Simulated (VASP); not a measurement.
CuS:

```
CELL_PARAMETERS angstrom
0.00000 2.43990 2.43990
2.43990 0.00000 2.43990
2.43990 2.43990 0.00000
ATOMIC_POSITIONS crystal
Cu 0.00000 0.00000 0.00000
S 0.50000 0.50000 0.50000
```

Measurements of this composition are mostly on another form, of space group No. 194.

```yaml
Program: VASP 6.6.1
Task: relaxation of cell and atoms
Functional: r2SCAN
Dispersion: rVV10
Potentials_or_basis: VASP PAW PBE potentials, release 54 (Cu, S)
Cutoff: 600 eV
k_mesh: 9 × 9 × 9
Occupations: tetrahedron
Spin: no spin polarisation
```

At the start: pressure -2.6 GPa; volume 14.53 Å³/atom.

Question: Where does the relaxation end?

Answer: Over 3 steps the energy falls by 2.6 meV/atom and the volume is 14.20 Å³/atom (-2.2 %); space group Fm-3m (No. 225, to 0.05 Å).

Step by step:
| step | energy change (eV) | largest force (eV/Å) | pressure (GPa) | volume (Å³) |
| --- | --- | --- | --- | --- |
| 1 | 0.0000 | 0.0000 | -2.59 | 29.05 |
| 2 | -0.0039 | 0.0000 | 1.36 | 28.08 |
| 3 | -0.0053 | 0.0000 | -0.07 | 28.40 |

Final structure:
```
CELL_PARAMETERS angstrom
0.00000 2.42161 2.42161
2.42161 0.00000 2.42161
2.42161 2.42161 0.00000
ATOMIC_POSITIONS crystal
Cu 0.00000 0.00000 0.00000
S 0.50000 0.50000 0.50000
```

Caveat: the PAW data sets were made with another functional, which shifts forces and pressure a little; the run has no spin polarisation; pairwise dispersion overbinds metals, which lowers pressure and volume; tetrahedron occupations give inexact forces and stress in metals.

Cost: the VASP run behind this (2 atoms in its input) took 5.1 min on one MPI rank of Intel Xeon Platinum 8488C (Sapphire Rapids). Launch command: `mpirun -np 1 vasp_std > vasp.out`. The host was shared with other jobs.
